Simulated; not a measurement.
# LuRu3B2 (LuB2Ru3-type): zero-pressure volume and bulk modulus with PBEsol + D3(BJ)

The task here is to estimate one member of a computed series from the others.

Method: DFT PBEsol + D3(BJ), scalar-relativistic, plane waves, PAW.

**The starting structure**

Symmetry: P6/mmm, No. 191, hexagonal system. The conventional cell has a = 5.447 Å, b = 5.447 Å, c = 3.008 Å, α = 90.00°, β = 90.00°, γ = 120.00°. Lu (site symmetry 6/mmm) has 2 Lu at 3.01 Å and 12 Ru at 3.11 Å and 6 B at 3.14 Å as nearest neighbours. Around B (site symmetry -6m2) lie 6 Ru at 2.18 Å and 3 Lu at 3.14 Å. Ru (site symmetry mmm) has 4 B at 2.18 Å as nearest neighbours.

As a file:

```xyz
6
Lattice="5.4465 0.0000 0.0000 -2.7233 4.7168 0.0000 0.0000 0.0000 3.0077" Properties=species:S:1:pos:R:3 pbc="T T T"
Lu    0.0000    0.0000    0.0000
B     0.0000    3.1446    0.0000
B     2.7233    1.5723    0.0000
Ru    2.7233    0.0000    1.5038
Ru    1.3616    2.3584    1.5038
Ru   -1.3616    2.3584    1.5038
```

An earlier run on this cell at PBE gave 3.02 GPa at 12.878 Å³/atom (6×6×8 mesh), metallic. The cell is compressed at this level.

Set-up of the first run:

File input.yaml:

```yaml
crystal:
  lattice:
    - [5.4465315905, 0.0, 0.0]
    - [-2.7232657952, 4.7168347199, 0.0]
    - [0.0, 0.0, 3.0076617006]
  atoms:
    - { symbol: Lu, position: [0.0, 0.0, 0.0] }
    - { symbol: B, position: [0.3333333333, 0.6666666667, 0.0] }
    - { symbol: B, position: [0.6666666667, 0.3333333333, 0.0] }
    - { symbol: Ru, position: [0.5, 0.0, 0.5] }
    - { symbol: Ru, position: [0.5, 0.5, 0.5] }
    - { symbol: Ru, position: [0.0, 0.5, 0.5] }
basis:
  ecutwfc: 420
  ecutrho_ratio: 4
kpoints:
  mp_grid: { grid: [6, 6, 8] }
hamiltonian:
  xc: pbesol
  dispersion: d3bj
scf:
  occupations: { method: gaussian, width: 0.05 }
output:
  forces: true
  stress: true
  eigenvalues: true
relax:
  f_tol: 0.02
  max_steps: 40
  cell: { stress_tol: 0.2, fix: [volume] }
```

Launch:

```bash
dft run input.yaml --threads 8 --pin off --max-ram 12288MiB --backend cpu --events-out ev --progress --plain --runs-dir out
```

Steps of the session up to this table: At the given cell; Stepping to 12.071 Å³/atom; Stepping to 12.380 Å³/atom; Volume × 0.98 of the new zero; Volume × 1.02 of the new zero; Volume × 0.96 of the new zero; Volume × 1.04 of the new zero.

One of the session's tables, all rows but one given; the rest of the session is left out.

It belongs to the step «Energy and pressure against volume». 

| volume (Å³/atom) | energy (meV/atom) | pressure (GPa) |
| --- | --- | --- |
| 11.884 | 17.29 | 11.62 |
| 12.132 | ? | ? |
| 12.380 | 0.00 | 0.01 |
| 12.627 | 3.90 | -4.92 |
| 12.875 | 15.01 | -9.35 |

Estimate the missing values for volume (Å³/atom) = 12.132.

Worked estimate for «energy (meV/atom)». A straight line through the neighbours (11.884, 17.29) and (12.380, 0.00) gives 17.29 + (0.00 − 17.29) × (12.132 − 11.884) / (12.380 − 11.884) = 8.65; a parabola fitted to 3 rows on both sides gives 4.45.

The run gave: energy (meV/atom): 4.15; pressure (GPa): 5.50. In «energy (meV/atom)» the line misses by +4.50 and the parabola by +0.30.

Timing: 8 of the runs behind this (inputs of 6 atoms) took 2.8 to 5.3 s of wall time each (median 3 s), on 8 threads of Arm Neoverse V2. Of these: PBE fixed-volume relaxation, 5.3 s. The hosts were shared, so the times are rough. The program was a development build.
